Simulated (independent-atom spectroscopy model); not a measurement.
Simulated without chemical shifts from Dirac-Slater cross sections, dipole angular factors and TPP-2M paths; analyser transmission is flat. The TPP-2M gap parameter is set to 0, which shortens the paths if the solid is an insulator. Listed are full shells bound by more than 14 eV, with kinetic energy above 150 eV and area above 1 % of the strongest (a doublet is listed only if both partners pass the cuts on binding and kinetic energy, and then whole if its stronger partner passes 1 %); Auger lines and the 2s levels of N, O and F are left out, and shallow levels are bands in real solids. Conditions: photon energy 1486.7 eV, 45° between source and analyser; density 5.313 g/cm³.

Q: Which composition gives this spectrum?

```
binding energy (eV)  relative intensity
               40.4                12.2
               41.9                 8.4
               58.3                14.5
               63.7                 7.5
               97.0                 6.4
              103.3                16.1
              162.5                18.0
              163.6                 9.2
              169.4                 4.3
              230.9                19.9
              368.3               100.0
              374.0                68.6
              573.0                63.0
              573.0                72.7
              583.4                49.9
              603.8                30.7
              719.0                19.2
              820.8                32.0
              870.8                14.6
             1006.0                 8.1
```

In this model the signal per atom, relative to the largest, is 1.00 for the peak at 573.0, 0.688 for the peak at 368.3, 0.0915 for the peak at 230.9.

A. Ag₂TeS₂
B. Ag₂Te₂S₃
C. Ag₂TeS₃
D. Ag₂TeS

A: C. Assignments: 40.4 Te 4d5/2, 41.9 Te 4d3/2, 58.3 Ag 4p3/2, 63.7 Ag 4p1/2, 97.0 Ag 4s, 103.3 Te 4p, 162.5 S 2p3/2, 163.6 S 2p1/2, 169.4 Te 4s, 230.9 S 2s, 368.3 Ag 3d5/2, 374.0 Ag 3d3/2, 573.0 Ag 3p3/2, 573.0 Te 3d5/2, 583.4 Te 3d3/2, 603.8 Ag 3p1/2, 719.0 Ag 3s, 820.8 Te 3p3/2, 870.8 Te 3p1/2, 1006.0 Te 3s. Intensity over signal per atom gives Te 72.7/1.00 ≈ 73, Ag 100.0/0.688 ≈ 150, S 19.9/0.0915 ≈ 220, in the ratio 1 : 2 : 3.
